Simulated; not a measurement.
# Relaxing BiTePt

These are results of DFT PBE, scalar-relativistic, plane waves, PAW, not measurements. Cutoff 420 eV, Γ-centred k mesh, Gaussian smearing, no spin polarisation in the final step.

The start is a database structure of BiTePt, space group P2_13 (No. 198).

```xyz
12
Lattice="6.7216 0.0000 0.0000 0.0000 6.7216 0.0000 0.0000 0.0000 6.7216" Properties=species:S:1:pos:R:3 pbc="T T T"
Bi    5.8404    5.8404    5.8404
Bi    4.2420    0.8812    2.4796
Bi    2.4796    4.2420    0.8812
Bi    0.8812    2.4796    4.2420
Te    0.8498    0.8498    0.8498
Te    2.5110    5.8718    4.2106
Te    4.2106    2.5110    5.8718
Te    5.8718    4.2106    2.5110
Pt    3.3907    3.3907    3.3907
Pt    6.6917    3.3309    0.0299
Pt    0.0299    6.6917    3.3309
Pt    3.3309    0.0299    6.6917
```

Steps on the 6×6×6 mesh (12 atoms). 4 of 5 steps are shown, and the free energy counts from the last. Trial steps that were taken back and renewals of the plane-wave basis can be among the rows.

| step | ΔF (meV/atom) | V (Å³/atom) | P (GPa) | largest force component (eV/Å) |
| --- | --- | --- | --- | --- |
| 1 | 3.2 | 25.31 | 1.93 | 0.039 |
| 2 | 10.3 | 26.79 | -2.95 | 0.099 |
| 3 | 0.2 | 25.88 | -0.14 | 0.010 |
| 5 | 0.0 | 25.84 | -0.01 | 0.007 |

A final relaxation ran on a 6×6×6 mesh. The relaxed crystal, P2_13 (No. 198):

Space group P2_13 (No. 198). a = 6.769 Å, b = 6.769 Å, c = 6.769 Å, α = 90.00°, β = 90.00°, γ = 90.00°
```tsv
atom	site	symmetry	x	y	z
Bi	4a	.3.	0.8691	0.8691	0.8691
Te	4a	.3.	0.1271	0.1271	0.1271
Pt	4a	.3.	0.5049	0.5049	0.5049
```

For BiTePt, the volume per atom is 25.84 Å³, the density is 11.39 g/cm³ and the energy over the elements is -0.33 eV/atom. The gap on the 6×6×6 mesh is 0 eV (a metal).

The zero of energy is the elements' standard structures at the same level; no fitted shifts are applied.

The final run used a 6×6×6 mesh on its 12-atom cell and 0.10 eV smearing. The k mesh leaves about 4 meV/atom of noise in metals. Spin–orbit coupling is left out.

Symmetry constrained the relaxation, so the result can be a saddle point.

Cost: 2 runs of about 14 core-minutes in all, on Arm Neoverse V1 (shared hosts).